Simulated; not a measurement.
# SbAs: the effect of target pressure

The system is SbAs.

```
Sb As
1.0
     2.03271    1.17359    3.71659
    -2.03271    1.17359    3.71659
     0.00000   -2.34718    3.71659
Sb As
1 1
Direct
  0.77090 0.77090 0.77090
  0.22910 0.22910 0.22910
```

The cell is a database's computed one.

Alike in all runs:

* Program: an electronic-structure code
* Task: relaxation of cell and atoms
* Functional: PBE
* Potentials or basis: built-in PAW
* Cutoff: 420 eV (not typed: the program's choice for these potentials)
* k mesh: 8 × 8 × 8
* Occupations: fermi-dirac, width 0.05 eV
* Spin: no spin polarisation

Each run relaxes the cell or the atoms first.

Problem. One run gave: relaxed volume 25.55 Å³/atom. Which target pressure did it use?
A. 2 GPa
B. 10 GPa
C. 30 GPa
D. 20 GPa
E. 0 GPa

Solution. A.

```csv
target pressure,relaxed volume (Å³/atom)
0 GPa,26.82
2 GPa,25.55
5 GPa,24.20
10 GPa,22.68
20 GPa,20.54
30 GPa,19.30
```

Caveats: the plane-wave basis is chosen anew once the cell has moved, so the energies of steps on either side of that aren't comparable; the volume moved by over 15 % (some runs).

Time and hardware: 6 timed runs behind this (PBE cell relaxation; inputs of 2 atoms) took 20 to 33 s of wall time each (median 27 s), on 2 threads of Arm Neoverse V2. The hosts were shared, and the program was a development build.
